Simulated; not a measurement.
Write the native input for the program that does the following.

* Task: single point
* Functional: RPBE
* Potentials or basis: built-in PAW
* Cutoff: 420 eV (not typed: the program's choice for these potentials)
* k mesh: 10 × 10 × 10
* Occupations: gaussian, width 0.02 eV
* Spin: no spin polarisation

The system is SrN2.

```
Sr N
1.0
    -1.90552    1.90552    3.14503
     1.90552   -1.90552    3.14503
     1.90552    1.90552   -3.14503
Sr N
1 2
Direct
  0.00000 0.00000 0.00000
  0.40071 0.40071 0.00000
  0.59929 0.59929 0.00000
```

The cell comes from a database or a generator and needn't be the stable form of this composition.

One way to write it, as run:

input.yaml

```yaml
crystal:
  lattice:
    - [-1.9055202593, 1.9055202593, 3.1450337593]
    - [1.9055202593, -1.9055202593, 3.1450337593]
    - [1.9055202593, 1.9055202593, -3.1450337593]
  atoms:
    - { symbol: Sr, position: [0.0, 0.0, 0.0] }
    - { symbol: "N", position: [0.40070786, 0.40070786, 0.0] }
    - { symbol: "N", position: [0.59929214, 0.59929214, 0.0] }
hamiltonian:
  xc: rpbe
  pseudopotentials: { kind: paw }
kpoints:
  mp_grid: { grid: [10, 10, 10] }
scf:
  occupations: { method: gaussian, width: 0.02 }
output:
  forces: true
  stress: true
  eigenvalues: true
```

Potentials or basis: built-in PAW.

The run is started by

```bash
$ dft run input.yaml --threads 2 --pin off --max-ram 5632MiB --backend cpu --events-out ev --progress --plain --runs-dir out
```

It gave:

The pressure is 4.4 GPa and the largest force is 0.356 eV/Å. The band gap on the k mesh is none (metal or under the smearing width).

Caveat: the pressure holds a Pulay correction of +0.3 GPa for the finite cutoff; the PAW data sets come from PBE, with cores solved anew for the run's functional, which leaves a small shift of forces and pressure.

Wall time 1.7 s on 2 threads of Arm Neoverse V2, with other jobs on the host, peak memory 0.34 GiB.
